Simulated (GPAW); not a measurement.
The system is Sn.

```
CELL_PARAMETERS angstrom
0.00000 3.23334 3.23334
3.23334 0.00000 3.23334
3.23334 3.23334 0.00000
ATOMIC_POSITIONS crystal
Sn 0.75000 0.75000 0.75000
Sn 0.50000 0.50000 0.50000
```

This isn't the form of Sn at room conditions, which is tetragonal (white tin).

```yaml
Program: GPAW 26.7.0
Task: relaxation of cell and atoms
Functional: BLYP
Potentials_or_basis: PAW data sets generated in the run's folder for this functional
Cutoff: 600 eV
Basis: pw
k_mesh: 7 × 7 × 7
Occupations: fermi-dirac, width 0.05 eV
Spin: no spin polarisation
```

At the start: pressure 6.1 GPa; volume 33.80 Å³/atom.

**Question.** How do energy, volume and symmetry change on relaxing?

**Answer.** Over 4 steps the energy falls by 90.3 meV/atom and the volume is 39.16 Å³/atom (+15.9 %); space group Fd-3m (No. 227, to 0.05 Å).

Step by step:
| step | energy change (eV) | largest force (eV/Å) | pressure (GPa) | volume (Å³) |
| --- | --- | --- | --- | --- |
| 1 | 0.0000 | 0.0000 | 6.12 | 67.61 |
| 2 | -0.0636 | 0.0000 | 4.66 | 69.50 |
| 3 | -0.1761 | 0.0000 | 0.72 | 76.74 |
| 4 | -0.1806 | 0.0000 | 0.11 | 78.32 |

Final structure:
```
CELL_PARAMETERS angstrom
0.00000 3.39591 3.39591
3.39591 0.00000 3.39591
3.39591 3.39591 0.00000
ATOMIC_POSITIONS crystal
Sn 0.75000 0.75000 0.75000
Sn 0.50000 0.50000 0.50000
```

Caveat: the real-space grid changes only in steps as the cell moves; the volume moved by over 15 % at a fixed basis, so the end points are rough; the volume moved by +16 % from the deposited cell, more than functionals usually miss.

Timing: the BLYP cell relaxation behind this (2 atoms in its input) took 69 s on one thread of Arm Neoverse V2. The host was shared, so the time is rough.
